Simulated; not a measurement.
A 5-atom cell of RbCaH3 started from a crystallographic database with hydrogen sites as listed was relaxed with 4 functionals in a PAW code, cell and atoms free, the symmetry of the start kept (meshes: PBE 6×6×6, r2SCAN 6×6×6, PBEsol 6×6×6, LDA 6×6×6). The values are computed, spin-unpolarised, and not measurements.

The PBEsol result:
Space group Pm-3m (No. 221). a = 4.472 Å, b = 4.472 Å, c = 4.472 Å, α = 90.00°, β = 90.00°, γ = 90.00°

| atom | site | symmetry | x | y | z |
| --- | --- | --- | --- | --- | --- |
| Rb | 1a | m-3m | 0.0000 | 0.0000 | 0.0000 |
| Ca | 1b | m-3m | 0.5000 | 0.5000 | 0.5000 |
| H | 3c | 4/mm.m | 0.0000 | 0.5000 | 0.5000 |

It is cubic, Pm-3m (No. 221); a = 4.472 Å in the conventional setting, 17.88 Å³ an atom. Rb has 12 H at 3.16 Å; Ca has 6 H at 2.24 Å; H has 2 Ca at 2.24 Å and 4 Rb at 3.16 Å.

**Question.** Order the functionals by the relaxed volume, smallest first.
A. PBE
B. r2SCAN
C. LDA
D. PBEsol

**Answer.** C (17.01 Å³/atom), D (17.88 Å³/atom), B (18.43 Å³/atom), A (18.72 Å³/atom).

**Question.** What lattice does r2SCAN give?

**Answer.** a = 4.517 Å; the volume differs by +3.0 % from PBEsol's. Around Rb lie 12 H at 3.19 Å; around Ca lie 6 H at 2.26 Å; around H lie 2 Ca at 2.26 Å and 4 Rb at 3.19 Å.

**Question.** What lattice does LDA give?

**Answer.** a = 4.398 Å; the volume differs by -4.9 % from PBEsol's. Rb is surrounded by 12 H at 3.11 Å; Ca is surrounded by 6 H at 2.20 Å; H is surrounded by 2 Ca at 2.20 Å and 4 Rb at 3.11 Å.

**Question.** Held at the r2SCAN cell, what mean stress do LDA and PBE find, and does its sign point to their own minimum?

**Answer.** Yes. LDA -1.99 GPa, and its relaxed volume is -7.7 % from r2SCAN's; PBE +0.38 GPa, and its relaxed volume is +1.6 % from r2SCAN's. Compression counts positive, so a positive stress asks for a larger cell.
